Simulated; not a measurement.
Geometry optimisation: input, command and trajectory.

```yaml
crystal:
  lattice:
    - [4.2399373956, 0.0, 0.0]
    - [-2.1199686978, 3.6718934951, 0.0]
    - [0.0, 0.0, 5.0703945346]
  atoms:
    - { symbol: Ti, position: [0.3333333333, 0.6666666667, 0.75] }
    - { symbol: Ti, position: [0.6666666667, 0.3333333333, 0.25] }
    - { symbol: Ti, position: [0.0, 0.0, 0.0] }
    - { symbol: Ti, position: [0.0, 0.0, 0.5] }
    - { symbol: Ga, position: [0.3333333333, 0.6666666667, 0.25] }
    - { symbol: Ga, position: [0.6666666667, 0.3333333333, 0.75] }
basis:
  ecutwfc: 420
kpoints:
  mp_grid: { grid: [12, 12, 8] }
hamiltonian:
  xc: pbesol
scf:
  occupations: { method: gaussian, width: 0.1 }
output:
  forces: true
  stress: true
  eigenvalues: true
relax:
  adjacent_minimum: "off"
  f_tol: 0.008
  max_steps: 50
  cell: { stress_tol: 0.08, p_target: 30.0 }
```

```bash
dft run input.yaml --threads 1 --pin off --max-ram 2560MiB --backend cpu --events-out ev --progress --plain --runs-dir out
```

These are results of an electronic-structure code, DFT PBEsol, scalar-relativistic, plane waves, PAW, not measurements.

Of 5 frames 4 are shown, positions in Å and forces in eV/Å; the SCF threshold varies from step to step. Steps run on the plane waves of an earlier cell, with a Pulay correction in the pressure. The basis is chosen afresh for the last frame, the zero of the energies, and at times for earlier ones too; energy and pressure can step there, also at an unchanged geometry. Where two frames share a geometry here, they differ by under 2 meV/atom and 0.3 GPa. The relaxation lowers the enthalpy F + PV at the target pressure, so the free energy itself can rise.

```xyz
6
Lattice="4.2399 0.0000 0.0000 -2.1200 3.6719 0.0000 0.0000 0.0000 5.0704" Properties=species:S:1:pos:R:3:forces:R:3 pbc="T T T" step=1 free_energy_over_end_meV_per_atom=7.52 pressure_GPa=30.78
Ti    0.0000    2.4479    3.8028    0.0000    0.0000    0.0000
Ti    2.1200    1.2240    1.2676    0.0000    0.0000    0.0000
Ti    0.0000    0.0000    0.0000    0.0000    0.0000    0.0000
Ti    0.0000    0.0000    2.5352    0.0000    0.0000    0.0000
Ga    0.0000    2.4479    1.2676    0.0000    0.0000    0.0000
Ga    2.1200    1.2240    3.8028    0.0000    0.0000    0.0000
6
Lattice="4.2516 0.0000 0.0000 -2.1258 3.6820 0.0000 0.0000 0.0000 5.0645" Properties=species:S:1:pos:R:3:forces:R:3 pbc="T T T" step=2 free_energy_over_end_meV_per_atom=-3.42 pressure_GPa=29.68
Ti    0.0000    2.4546    3.7984    0.0000    0.0000    0.0000
Ti    2.1258    1.2273    1.2661    0.0000    0.0000    0.0000
Ti    0.0000    0.0000    0.0000    0.0000    0.0000    0.0000
Ti    0.0000    0.0000    2.5323    0.0000    0.0000    0.0000
Ga    0.0000    2.4546    1.2661    0.0000    0.0000    0.0000
Ga    2.1258    1.2273    3.7984    0.0000    0.0000    0.0000
6
Lattice="4.2512 0.0000 0.0000 -2.1256 3.6816 0.0000 0.0000 0.0000 5.0597" Properties=species:S:1:pos:R:3:forces:R:3 pbc="T T T" step=3 free_energy_over_end_meV_per_atom=-0.67 pressure_GPa=29.94
Ti    0.0000    2.4544    3.7948    0.0000    0.0000    0.0000
Ti    2.1256    1.2272    1.2649    0.0000    0.0000    0.0000
Ti    0.0000    0.0000    0.0000    0.0000    0.0000    0.0000
Ti    0.0000    0.0000    2.5298    0.0000    0.0000    0.0000
Ga    0.0000    2.4544    1.2649    0.0000    0.0000    0.0000
Ga    2.1256    1.2272    3.7948    0.0000    0.0000    0.0000
6
Lattice="4.2513 0.0000 0.0000 -2.1256 3.6817 0.0000 0.0000 0.0000 5.0581" Properties=species:S:1:pos:R:3:forces:R:3 pbc="T T T" step=5 free_energy_over_end_meV_per_atom=0.00 pressure_GPa=30.00
Ti    0.0000    2.4545    3.7936    0.0000    0.0000    0.0000
Ti    2.1256    1.2272    1.2645    0.0000    0.0000    0.0000
Ti    0.0000    0.0000    0.0000    0.0000    0.0000    0.0000
Ti    0.0000    0.0000    2.5290    0.0000    0.0000    0.0000
Ga    0.0000    2.4545    1.2645    0.0000    0.0000    0.0000
Ga    2.1256    1.2272    3.7936    0.0000    0.0000    0.0000
```

It took 87 s on 1 thread of Arm Neoverse V2 (shared host), peak memory 0.54 GiB.